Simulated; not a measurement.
Runs of the program on MoP. Symmetry: P-6m2, No. 187, hexagonal system. Conventional cell: a = 3.223 Å, b = 3.223 Å, c = 3.191 Å, α = 90.00°, β = 90.00°, γ = 120.00°. Mo (site symmetry -6m2) is surrounded by 6 P at 2.45 Å. P (site symmetry -6m2) has 6 Mo at 2.45 Å as nearest neighbours.

```tsv
task	level	potentials or basis	spin	U	cell	k mesh	cutoff (eV)	smearing	double counting	hubbard projectors	other keys	gap on the mesh (eV)	pressure (GPa)
ladder of functionals	RPBE+U	built-in PAW	off	Mo d U = 3.5 eV	as given	10 × 10 × 8	420	fermi-dirac 0.1 eV	amf	ortho-atomic (the default)	-	none	5.6
electrostatic potential	r2SCAN+D3(BJ)	built-in PAW	collinear, program default start	-	as given	10 × 10 × 8	500	gaussian 0.02 eV	-	-	-	none	(b)
density of states	PBE+D3(BJ)	PseudoDojo standard (PBE files)	off	-	as given	10 × 10 × 8	1088	methfessel-paxton 0.1 eV	-	-	basis.xc_grid = 4	none	(a)
projected density of states	r2SCAN+D3(BJ)+U	built-in PAW	SOC, no magnetisation	Mo d U = 6.2 eV	as given	10 × 10 × 8	500	fermi-dirac 0.1 eV	fll (the default)	ortho-atomic (the default)	-	none	-3.8
Wannier functions	RPBE+D3(BJ)+U	built-in PAW	SOC, no magnetisation	Mo d U = 2.0 eV	as given	10 × 10 × 8	420	cold 0.15 eV	amf	ortho-atomic	basis.ecutrho_ratio = 8; scf.initial_density.chi_scale = 0; …	none	-
density of states	PBEsol+U	built-in PAW	SOC, no magnetisation	Mo d U = 3.5 eV	as given	10 × 10 × 8	420	methfessel-paxton 0.1 eV	fll (the default)	ortho-atomic (the default)	-	none	-4.9
projected density of states	r2SCAN+D4	built-in PAW	SOC, no magnetisation	-	cell strained at random at fixed volume	7 × 7 × 6	500	methfessel-paxton 0.1 eV	-	-	scf.mixing.algorithm = anderson; scf.mixing.beta = 0.2; …	none	-2.2
```

Question: Estimate the missing entries.

Answer: (a) -4.5; (b) -2.7.

Caveats: the PAW data sets come from PBE, with cores solved anew for the run's functional, which leaves a small shift of forces and pressure (some runs); pairwise dispersion overbinds metals, which lowers pressure and volume (some runs); U without spin polarisation on a metal has little footing (some runs); the U is typed as a test and isn't derived for this compound (some runs); the dispersion damping was fitted for another functional or another form of the correction (some runs); the magnetic or orbital state may not be the lowest (some runs); some levels weren't fully converged (some runs).

A k mesh can miss the band edges, and rows without SOC leave out spin-orbit coupling on Mo.

A gap of «none» marks a metal or a gap under the smearing width.

Cost: 7 timed runs behind this (inputs of 2 atoms) took 4.3 s to 2.9 min of wall time each (median 29 s), on one thread of Arm Neoverse V2. Launch command: `dft run input.yaml --threads 1 --pin off --max-ram 2560MiB --backend cpu --events-out ev --progress --plain --runs-dir out`. The hosts were shared, so the times are rough. The program was a development build.
